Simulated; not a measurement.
# BeS: the effect of functional

Crystal: BeS.

```
CELL_PARAMETERS angstrom
0.00000 2.47256 2.47256
2.47256 0.00000 2.47256
2.47256 2.47256 0.00000
ATOMIC_POSITIONS crystal
S 0.75000 0.75000 0.75000
Be 0.00000 0.00000 0.00000
```

The cell isn't the ideal one: volume scaled by 1.06.

Alike in all runs:

| Item | Value |
| --- | --- |
| Program | unnamed code |
| Task | single point |
| Potentials or basis | all-electron LAPW, scalar-relativistic |
| Basis error allowed | 0.001 eV/atom |
| k mesh | 9 × 9 × 9 |
| Occupations | fermi-dirac, width 0.05 eV |
| Spin | no spin polarisation |

```csv
functional,cutoff,gap on the mesh (eV),pressure (GPa)
LDA,216 eV (chosen from the basis error),3.11,-7.9
PBEsol,216 eV (chosen from the basis error),?,?
r2SCAN,215 eV (chosen from the basis error),3.78,-4.1
```

Q: What does the run with functional PBEsol give?

A: gap on the mesh 3.14 eV; pressure -5.7 GPa.

Caveats: an odd mesh through Γ misses points on the zone boundary, where band edges often lie.

Wall times with 2 atoms in the input: PBEsol single point, 9.8 s; LDA single point, 10 s; r2SCAN single point, 12 s. They ran on one thread of Intel Xeon at 2.5 GHz (Skylake/Cascade Lake). This isn't a like-for-like benchmark. The hosts were shared, and the program was a development build.
